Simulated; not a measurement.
Working through a single point of Rb3AlF6, space group Fm-3m

With the program, Python API.

Notebook, run cell by cell (the value of a cell's last expression is shown):

In [1]:
```python
from pathlib import Path

import dft as az
import matplotlib.pyplot as plt
import numpy as np
```

In [2]:
```python
rb3alf6 = (
    az.Lattice.from_parameters(6.25409, 6.25409, 6.25409, alpha=60.0, beta=60.0, gamma=60.0)
    .atom("Rb", [0.75, 0.75, 0.75])
    .atom("Rb", [0.25, 0.25, 0.25])
    .atom("Rb", [0.5, 0.5, 0.5])
    .atom("Al", [0.0, 0.0, 0.0])
    .atom("F", [0.795164, 0.204836, 0.204836])
    .atom("F", [0.204836, 0.204836, 0.795164])
    .atom("F", [0.204836, 0.795164, 0.795164])
    .atom("F", [0.204836, 0.795164, 0.204836])
    .atom("F", [0.795164, 0.204836, 0.795164])
    .atom("F", [0.795164, 0.795164, 0.204836])
)
```

In [3]:
```python
len(rb3alf6.resolved().sites)
```
Out [3]:
```text
10
```

In [4]:
```python
# the calculation
calc = (
    rb3alf6.calculation()
    .functional(az.Functional.PBE)  # level of theory
    .kpoints(length=17)
    .occupations(az.OccupationsMethod.FIXED)  # whole-number filling, right only where there is a gap
    .compute(density=True, stress=True, potential=True, electron_localization_function=True, output_files={"volumetric_format": "npy"})
)
planned = calc.session().plan(threads=1)
facts = planned.describe()
print("plan:", facts["n_bands"], "bands,", len(facts["kpoints_frac"]), "k-points, plane waves", facts["n_pw_range"], "grid", facts["fft_dense"])
result = planned.execute()
r = result.report

type(result).__name__, type(r).__name__
```
```text
DeckWarning: basis.ecutwfc = 420 eV, auto-derived from the records' recommended cutoffs: set by Rb (normal level)
plan: 46 bands, 4 k-points, plane waves [3370, 3399] grid [45, 45, 45]
```
Out [4]:
```text
('RunOutcome', 'dict')
```

In [5]:
```python
print("%-22s %14.5f eV" % ("F = E - TS", r["free_energy_ev"]))
print("%-22s %14.5f eV" % ("E", r["internal_energy_ev"]))
print("%-22s %14.5f eV" % ("Harris-Foulkes", r["harris_foulkes_ev"]))
print("%-22s %14.5f eV" % ("Fermi level", r["fermi_energy_ev"]))

field = sum(channel.density_e_per_ang3 for channel in result.density().channels[:2])
fig, ax = plt.subplots(figsize=(4, 3.4))
shown = ax.imshow(np.log10(np.clip(field[:, :, 0].T, 1e-3, None)), origin="lower", extent=(0, 1, 0, 1))
fig.colorbar(shown, label="log10 density (e/A^3)")
ax.set(xlabel="fraction of grid vector 1", ylabel="fraction of grid vector 2")
fig.savefig("density_plane.png", dpi=100)
print(f"plane through the origin: {field[:, :, 0].min():.4f} to {field[:, :, 0].max():.4f} e/A^3")
```
```text
F = E - TS               -15204.27626 eV
E                        -15204.27626 eV
Harris-Foulkes           -15204.27626 eV
Fermi level                   2.01489 eV
plane through the origin: 0.0088 to 0.2389 e/A^3
```

In [6]:
```python
# the stress is positive in compression
stress = np.array(r["stress_gpa"])
print(f"pressure {np.trace(stress) / 3:.3f} GPa")
np.round(stress, 3) + 0.0
```
```text
pressure 3.103 GPa
```
Out [6]:
```text
array([[3.103, 0.   , 0.   ],
       [0.   , 3.103, 0.   ],
       [0.   , 0.   , 3.103]])
```

In [7]:
```python
folder = Path(result.write_results("fields"))
print("densities in e/A^3, potentials in eV, ELF without unit")
for name in sorted(p.name for p in folder.glob("*.npy")):
    field = np.load(folder / name)
    print(f"{name:16s} {str(field.shape):16s} min {field.min():10.4f}  mean {field.mean():10.4f}  max {field.max():10.4f}")
```
```text
densities in e/A^3, potentials in eV, ELF without unit
elf.npy          (45, 45, 45)     min     0.0026  mean     0.2934  max     0.8833
rho.npy          (45, 45, 45)     min     0.0088  mean     0.4163  max    13.8865
v_es.npy         (45, 45, 45)     min  -165.8179  mean     1.9540  max     9.7529
v_tot.npy        (45, 45, 45)     min  -190.3766  mean    -6.7607  max     6.1579
```

In [8]:
```python
print(calc.to_yaml())
```
```text
crystal:
  lattice:
    a: 6.25409
    b: 6.25409
    c: 6.25409
    alpha: 60.0
    beta: 60.0
    gamma: 60.0
  atoms:
    - { symbol: Rb, position: [0.75, 0.75, 0.75] }
    - { symbol: Rb, position: [0.25, 0.25, 0.25] }
    - { symbol: Rb, position: [0.5, 0.5, 0.5] }
    - { symbol: Al, position: [0.0, 0.0, 0.0] }
    - { symbol: F, position: [0.795164, 0.204836, 0.204836] }
    - { symbol: F, position: [0.204836, 0.204836, 0.795164] }
    - { symbol: F, position: [0.204836, 0.795164, 0.795164] }
    - { symbol: F, position: [0.204836, 0.795164, 0.204836] }
    - { symbol: F, position: [0.795164, 0.204836, 0.795164] }
    - { symbol: F, position: [0.795164, 0.795164, 0.204836] }
kpoints:
  mp_grid:
    grid: [3, 3, 3]
hamiltonian:
  xc: pbe
scf:
  occupations:
    method: fixed
output:
  write_density: true
  write_potential: true
  volumetric_format: npy
  elf: true
  stress: true
```

Reading the output:
- Total energies depend on the potentials; only differences at equal settings carry meaning. A total without «per atom» is that of the cell as typed.
- The Fermi level of a run with fixed occupations marks the highest occupied state on its mesh, not mid-gap.
- The zero of the levels is a convention of the potentials, so an absolute Fermi energy is no work function.
- Pressure is positive in compression.
- The fields are valence quantities on the plane-wave grid; their values near the nuclei depend on the potentials.
- This cell is a computed structure, which may not be the phase found in nature.
- Warnings are shown shortened and without file and line.
- It ran for 5.1 s on 1 thread of Intel(R) Xeon(R) Platinum 8259CL CPU @ 2.50GHz (Skylake/Cascade Lake), on a shared host, peak memory 0.51 GiB.

(Lines on the test bed's own set-up are left out of the output.)
